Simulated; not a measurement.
Two inputs for MgIn2S4

Cell: a COD entry, taken as it stands.

```cif
data_MgIn2S4
_symmetry_space_group_name_H-M 'Fd-3m:1'
_symmetry_Int_Tables_number 227
_cell_length_a 10.6870
_cell_length_b 10.6870
_cell_length_c 10.6870
_cell_angle_alpha 90.000
_cell_angle_beta 90.000
_cell_angle_gamma 90.000
loop_
_atom_site_label
_atom_site_type_symbol
_atom_site_symmetry_multiplicity
_atom_site_Wyckoff_symbol
_atom_site_fract_x
_atom_site_fract_y
_atom_site_fract_z
Mg Mg 8 b 0.0000 0.0000 0.5000
In In 16 c 0.6250 0.6250 0.1250
S S 32 e 0.3840 0.3840 0.8840
```

One atom of each set is listed; the run and its k-mesh use a cell of 14 atoms with edges of 7.56, 7.56, 7.56 Å.

Reference run. The numbers come from a DFT calculation (PBE, plane waves and PAW, scalar-relativistic, 420 eV cutoff, Γ-centred 5×5×5 k-points, Fermi–Dirac smearing 0.02 eV).

**Question.** The input is changed as follows: `kpoints.mp_grid.grid`: [5, 5, 5] → [1, 1, 1]; `scf.max_iter`: not typed → 100. What happens to V_zz (10²¹ V/m²) and η?

**Answer.** 

```csv
site,V_zz reference,η reference,V_zz changed,η changed
In,-1.64,0.00,-4.63,0.00
S,-0.35,0.00,0.020,0.00
```

The largest change of V_zz is on In, from -1.64 to -4.63. In per cent, |V_zz| changes by +182 on In (all sites that start above 0.5). V_zz changes sign on S (same axis). Sites without a gradient aren't listed. Its pressure is 11 GPa, against 5 GPa in the reference run. SCF iterations: 6 and 8. The changed input holds the Γ point alone as its k-mesh, so its numbers aren't properties of the crystal.

On the reference run: At this cell the PBE pressure is 5 GPa, so with PBE the cell would grow if it were relaxed. The largest force is 0.8 eV/Å, so the atoms aren't at the calculated equilibrium and relaxing them would move these values. Without spin–orbit coupling (the program notes it for In) the gradients can shift by some per cent, and by up to a factor of two, as the program warns.

Timing: of two timed runs behind this (inputs of 14 atoms), the shorter needed 3.1 s of wall time and the longer 12 s, on one thread of Intel Xeon 6975P-C (Granite Rapids). Launch command: `dft run input.yaml --threads 1 --pin off --max-ram 2560MiB --backend cpu --events-out ev --progress --plain --runs-dir out`. The hosts were shared, and the program was a development build.
